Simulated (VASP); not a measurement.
**LiTiO2: single point with PBE**

Crystal: LiTiO2.

```xyz
8
Lattice="-2.0230 2.0230 4.2077 2.0230 -2.0230 4.2077 2.0230 2.0230 -4.2077" Properties=species:S:1:pos:R:3 pbc="T T T"
Ti    0.0097    2.0351    2.1275
Ti    0.0315    0.0221   -0.0630
O    -0.0165    0.0272    6.2639
O     0.0064    1.9984    4.2379
O    -0.0094    2.0739   -0.0422
O     0.0104    0.0190    2.1334
Li    2.0136    0.0162    2.1312
Li    0.0063   -0.0213    4.2153
```

The cell comes from a database or a generator and needn't be the stable form of this composition.

The cell isn't the ideal one: atoms moved at random, drawn with an rms of 0.05 Å.

```json
{"Program": "VASP 6.6.1", "Task": "single point", "Functional": "PBE", "Potentials or basis": "VASP PAW PBE potentials, release 64 (Ti_sv, O, Li_sv)", "Cutoff": "520 eV", "k mesh": "9 × 9 × 9", "Occupations": "fermi-dirac, width 0.05 eV", "Spin": "no spin polarisation", "Further INCAR settings": "ALGO = Normal; EDIFF = 1e-07; NBANDS = 37"}
```

The largest force is 0.744 eV/Å and the band gap on the k mesh is none (metal or under the smearing width).

Forces in eV/Å, atoms in the order of the input:
```
Ti  -0.224  0.076 -0.190
Ti  -0.417 -0.035  0.615
O    0.337 -0.108  0.435
O    0.113  0.434 -0.552
O    0.191 -0.524  0.375
O   -0.092 -0.030 -0.509
Li   0.077  0.008 -0.197
Li   0.015  0.179  0.024
```

Levels at points of the mesh, in eV from the Fermi level:
```tsv
k point	band 25	band 26	band 27	band 28	band 29	band 30
(0.00, 0.00, 0.00)	-3.48	-3.47	-0.88	-0.37	0.05	0.69
```

Wall time 27 min on 1 thread of Intel(R) Xeon(R) Platinum 8259CL CPU @ 2.50GHz (Skylake/Cascade Lake), with other jobs on the host, peak memory 0.8 GiB.

Caveat: semilocal functionals often make such compounds metallic where correlation or magnetic order opens a gap, which also shifts bond lengths.
